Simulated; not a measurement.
## Property card for C

The calculation used DFT LDA, scalar-relativistic, plane waves, PAW.

Plane waves to 420 eV, a k mesh through Γ of 12×12×10 on the computed 10-atom cell and Gaussian smearing (0.10 eV); no spin polarisation.

The structure is relaxed at this level of theory with its symmetry kept. This form isn't the element's structure at ambient conditions.

```yaml
crystal:
  lattice:
    - [4.77496, 0.00000, 0.00000]
    - [-2.38748, 4.13523, 0.00000]
    - [0.00000, 0.00000, 4.13198]
  atoms:
    - { symbol: C, position: [0.66667, 0.33333, 0.18346] }
    - { symbol: C, position: [0.33333, 0.66667, 0.18346] }
    - { symbol: C, position: [0.66667, 0.33333, 0.81654] }
    - { symbol: C, position: [0.33333, 0.66667, 0.81654] }
    - { symbol: C, position: [0.50000, 0.50000, 0.33953] }
    - { symbol: C, position: [0.00000, 0.50000, 0.33953] }
    - { symbol: C, position: [0.50000, 0.00000, 0.33953] }
    - { symbol: C, position: [0.50000, 0.50000, 0.66047] }
    - { symbol: C, position: [0.50000, 0.00000, 0.66047] }
    - { symbol: C, position: [0.00000, 0.50000, 0.66047] }
```

Task: Formation energy from the elements' standard states (uncorrected)?

Result: +0.523 eV/atom.

Task: Density of states at the Fermi level?

Result: 0.92 states/eV per cell.

Task: Löwdin character within 0.5 eV of the Fermi level?

Result: C 2p 92 %.

Task: Bulk modulus?

Result: 258 GPa.

Task: Its pressure derivative?

Result: 3.6.

Cost: 9 runs of about 6.9 core-minutes in all, on Intel Xeon 6975P-C (Granite Rapids) (shared hosts).